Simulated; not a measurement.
## YN, one cell by several methods

```yaml
crystal:
  lattice:
    - [0.00000, 2.44836, 2.44836]
    - [2.44836, 0.00000, 2.44836]
    - [2.44836, 2.44836, 0.00000]
  atoms:
    - { symbol: Y, position: [0.00000, 0.00000, 0.00000] }
    - { symbol: N, position: [0.50000, 0.50000, 0.50000] }
```

Atoms are numbered in the order listed.

The cell is the one relaxed in the Materials Project (mp-2114), not relaxed further here; entries there can be hypothetical.

All numbers are computed: DFT, r2SCAN, PAW with the program's default frozen-core files, scalar-relativistic; DFT, r2SCAN, all-electron PAW with datasets made for the crystal, scalar-relativistic; DFT, r2SCAN, all-electron LAPW, scalar-relativistic.

For PAW: a Γ-centred 13×13×13 k mesh, Fermi–Dirac smearing of 0.08 eV, cutoff 500 eV, no spin polarisation; the PAW files were made with PBE, and the program remakes their frozen cores for this functional. The crystal-made all-electron datasets (AE datasets) take a cutoff of 280 eV at this cell. LAPW targets a basis error of 0.25 meV/atom. The runs share mesh, smearing and spin set-up. Plane-wave (PAW) pressures include the program's estimate of the Pulay term.

Stress and pressure are positive in compression.

Levels count from the top of the valence band.

| quantity | PAW | AE datasets | LAPW |
| --- | --- | --- | --- |
| pressure (GPa) | -0.11 | -0.09 | -0.11 |
| band gap (eV) | 0.583 | 0.583 | 0.583 |
| highest filled level at X (eV) | -0.402 | -0.402 | -0.402 |
| lowest empty level at X (eV) | 0.583 | 0.583 | 0.583 |
| highest filled level at L (eV) | -2.283 | -2.281 | -2.281 |
| lowest empty level at L (eV) | 6.208 | 6.210 | 6.210 |
| highest filled level at K (eV) | -1.337 | -1.337 | -1.337 |
| lowest empty level at K (eV) | 2.857 | 2.858 | 2.858 |

Time and hardware: 3 timed runs behind this (inputs of 2 atoms) took 18 to 44 s of wall time each, on one thread of Arm Neoverse V1. Launch command: `dft run input.yaml --threads 1 --pin off --max-ram 2048MiB --backend cpu --events-out ev --progress --plain --runs-dir out`. The hosts were shared, and the program was a development build.
